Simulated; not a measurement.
# A vibration from a frozen displacement in C

All numbers below come from DFT PBE, scalar-relativistic, plane waves, PAW. Settings: plane waves to 420 eV, k-mesh 6×6×6 (Γ-centred), Gaussian smearing 0.05 eV. No spin polarisation. Energies are free energies at this smearing, counted from the undisturbed cell; pressure is positive in compression.

The undisturbed cell (relaxed at this level):

```
CELL_PARAMETERS angstrom
3.57148 0.00000 0.00000
0.00000 -3.57148 0.00000
0.00000 0.00000 -3.57148
ATOMIC_POSITIONS crystal
C 0.50000 0.00000 0.00000
C 0.00000 0.50000 0.00000
C 0.00000 0.00000 0.50000
C 0.50000 0.50000 0.50000
C 0.75000 0.75000 0.75000
C 0.25000 0.25000 0.75000
C 0.25000 0.75000 0.25000
C 0.75000 0.25000 0.25000
```

Atom 1 (C) is moved by x along the Cartesian unit vector (0.577, 0.577, 0.577); the cell and all other atoms stay fixed. The cell's volume is 45.56 Å³; the moved atoms weigh 12.011 u together and the others 84.077 u.

| x (Å) | ΔE (meV/cell) | total force on the moved atoms along the move (eV/Å) | pressure (GPa) |
| --- | --- | --- | --- |
| -0.2000 | 747.73 | 6.8863 | 3.2553 |
| -0.1600 | 493.93 | 5.7830 | 2.2084 |
| -0.1200 | 286.81 | 4.5515 | 1.3249 |
| -0.0800 | 131.62 | 3.1844 | 0.6418 |
| -0.0400 | 33.99 | 1.6718 | 0.1994 |
| 0.0000 | 0.00 | 0.0000 | 0.0414 |
| 0.0800 | 150.57 | -3.8982 | 0.7768 |
| 0.1200 | 351.29 | -6.1794 | 1.7823 |
| 0.1600 | 648.55 | -8.7335 | 3.2992 |
| 0.2000 | 1054.30 | -11.6132 | 5.4019 |

Q: What frequency belongs to this motion?

A: The force constant is k = −dF/dx = 44.105 eV/Å², from the parabola through x = -0.0400, 0 and 0.0800. In every cell the moved atoms swing against the rest, so the mass is μ = m₁m₂/(m₁ + m₂) = 10.510 u, and ν̃ = 521.5 cm⁻¹ × √(|k|/μ) = 1068 cm⁻¹. Steps this long are already anharmonic: the energies of the same points give k = 45.533 eV/Å², so the harmonic k is uncertain by that gap or more. The pattern needn't be a normal mode: ν̃² is then a weighted mean of the squared nonzero frequencies at the zone centre of this cell, taken without macroscopic field, so it lies between the lowest and the highest of them.

Q: How far does the harmonic law reach?

A: At x = -0.200 Å, kx²/2 = 882.10 meV against the computed 747.73 meV (-15.2 %): the well softens in this direction at large amplitude.

Cost: 10 of the runs behind this (PBE single point; inputs of 8 atoms) took 1.4 to 2.9 s of wall time each (median 2.6 s), on one thread of Arm Neoverse V2. Launch command: `dft run input.yaml --threads 1 --pin off --max-ram 2560MiB --backend cpu --events-out ev --progress --plain --runs-dir out`. The hosts were shared, and the program was a development build.
